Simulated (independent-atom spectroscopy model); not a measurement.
Peak areas are calculated for a homogeneous solid (computed cross sections, dipole angular factors, TPP-2M paths, tabulated binding energies of the elements, no chemical shifts). The TPP-2M gap parameter is set to 0, which shortens the paths if the solid is an insulator. Listed are full shells bound by more than 14 eV, with kinetic energy above 150 eV and area above 1 % of the strongest (a doublet is listed only if both partners pass the cuts on binding and kinetic energy, and then whole if its stronger partner passes 1 %); Auger lines and the 2s levels of N, O and F are left out, and shallow levels are bands in real solids. Conditions: photon energy 1486.7 eV, 45° between source and analyser; density 5.837 g/cm³.

Q: Every element of the compound shows at least one peak. Which elements are present, and in what ratio?

| binding energy (eV) | relative intensity |
| --- | --- |
| 32.6 | 8.4 |
| 58.7 | 4.4 |
| 63.9 | 21.9 |
| 109.8 | 6.3 |
| 405.2 | 100.0 |
| 411.9 | 68.7 |
| 453.8 | 40.6 |
| 460.2 | 20.9 |
| 532.0 | 59.8 |
| 560.9 | 21.9 |
| 618.4 | 58.7 |
| 652.6 | 28.3 |
| 772.0 | 17.4 |

In this model the signal per atom, relative to the largest, is 0.406 for the peak at 453.8, 1.00 for the peak at 405.2, 0.199 for the peak at 532.0.

A: TiCdO₃. Assignments: 32.6 Ti 3p, 58.7 Ti 3s, 63.9 Cd 4p, 109.8 Cd 4s, 405.2 Cd 3d5/2, 411.9 Cd 3d3/2, 453.8 Ti 2p3/2, 460.2 Ti 2p1/2, 532.0 O 1s, 560.9 Ti 2s, 618.4 Cd 3p3/2, 652.6 Cd 3p1/2, 772.0 Cd 3s. Intensity over signal per atom gives Ti 40.6/0.406 ≈ 100, Cd 100.0/1.00 ≈ 100, O 59.8/0.199 ≈ 300, in the ratio 1 : 1 : 3.
